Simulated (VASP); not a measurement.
HfZrC2 under changes of volume

One of the cells (13.012 Å³/atom); the others are scaled copies at fixed shape and fractional positions:

```xyz
4
Lattice="3.3282 0.0000 0.0000 0.0000 3.3282 0.0000 0.0000 0.0000 4.6988" Properties=species:S:1:pos:R:3 pbc="T T T"
Hf    0.0000    0.0000    0.0000
Zr    1.6641    1.6641    2.3494
C     1.6641    1.6641    0.0000
C     0.0000    0.0000    2.3494
```

The cell comes from a database or a generator and needn't be the stable form of this composition.

* Program: VASP 6.6.1
* Functional: PBE
* Potentials or basis: VASP PAW PBE potentials, release 64 (Hf_pv, Zr_sv, C)
* Cutoff: 520 eV
* k mesh: 8 × 8 × 6
* Occupations: fermi-dirac, width 0.05 eV
* Spin: no spin polarisation

```tsv
volume (Å³/atom)	energy over the lowest point (meV/atom)	pressure (GPa)
11.991	?	?
12.247	16.52	11.2
12.502	3.04	5.7
13.012	0.00	-3.7
13.267	8.95	-7.7
13.522	24.00	-11.3
```

Q: What does the run at 11.991 Å³/atom give?

A: Energy over the lowest point 39.13 meV/atom; pressure 17.2 GPa.

Worked out: A Birch-Murnaghan fit of order 3 (a polynomial in V^(-2/3)) to the other rows has its minimum at 12.81 Å³/atom with B0 = V·E''(V) = 230 GPa and B' = 4.0 at fixed shape and positions, which overstates the stiffness. It gives 39.22 meV/atom at 11.991 Å³/atom, against the run's 39.13, and -dE/dV = 17.3 GPa, against 17.2.

Energies are extrapolated to zero smearing.

Run times: 6 timed runs behind this (PBE equation of state; inputs of 4 atoms) needed 64 s to 2.2 min of wall time each (median 92 s), on one MPI rank of Intel Xeon Platinum 8375C (Ice Lake). Launch command: `mpirun -np 1 vasp_std > vasp.out`. The hosts were shared with other jobs.
